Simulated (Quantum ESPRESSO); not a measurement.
## ZrO2 under changes of volume

One of the cells (11.730 Å³/atom); the others are scaled copies at fixed shape and fractional positions:

```xyz
12
Lattice="5.1487 0.0000 0.0000 0.0000 5.2023 0.0000 -0.8478 0.0000 5.2552" Properties=species:S:1:pos:R:3 pbc="T T T"
Zr    0.8210    2.3946    3.7259
Zr    3.0560    4.9958    4.1568
Zr    3.4799    2.8077    1.5293
Zr    1.2449    0.2065    1.0983
O    -0.3601    0.8766    4.4474
O     4.2372    3.4777    3.4353
O     4.6611    4.3257    0.8077
O     0.0637    1.7246    1.8199
O     1.4816    3.8710    5.1459
O     2.3954    1.2699    2.7369
O     2.8193    1.3313    0.1093
O     1.9055    3.9324    2.5183
```

- Program: Quantum ESPRESSO 7.5
- Functional: PBE
- Potentials or basis: SSSP 1.3 efficiency PBE
- Cutoff: 748 eV
- Density cutoff: 5987 eV
- k mesh: 5 × 5 × 5
- Occupations: fermi-dirac, width 0.05 eV
- Spin: no spin polarisation

```csv
volume (Å³/atom),energy over the lowest point (meV/atom),pressure (GPa),gap on the mesh (eV),largest force (eV/Å)
11.026,59.06,21.4,3.92,0.441
11.261,?,?,?,?
11.495,13.78,9.5,3.77,0.191
11.730,3.34,4.4,3.69,0.140
11.965,0.00,-0.2,3.62,0.182
12.199,3.05,-4.3,3.54,0.268
12.434,11.87,-8.1,3.47,0.360
```

Q: What does the run at 11.261 Å³/atom give?

A: Energy over the lowest point 32.06 meV/atom; pressure 15.1 GPa; gap on the mesh 3.84 eV; largest force 0.303 eV/Å.

Worked out: A Birch-Murnaghan fit of order 3 (a polynomial in V^(-2/3)) to the other rows has its minimum at 11.97 Å³/atom with B0 = V·E''(V) = 222 GPa and B' = 4.3 at fixed shape and positions, which overstates the stiffness. It gives 32.01 meV/atom at 11.261 Å³/atom, against the run's 32.06, and -dE/dV = 15.4 GPa, against 15.1. A straight line through the other rows of the gap, of slope -3.76 eV per unit of ln V, gives 3.84 eV, against the run's 3.84.

Energies are extrapolated to zero smearing.

Caveats: an odd mesh through Γ misses points on the zone boundary, where band edges often lie. Spin-orbit coupling on Zr is left out.

Run times: 7 timed runs behind this (PBE single point; inputs of 12 atoms) needed 1.7 to 2 min of wall time each (median 1.8 min), on 2 MPI ranks of Intel Xeon 6975P-C (Granite Rapids). Launch command: `OMP_NUM_THREADS=1 mpirun -n 2 pw.x -nk 2 -in pw.in > pw.out`. The hosts were shared with other jobs.
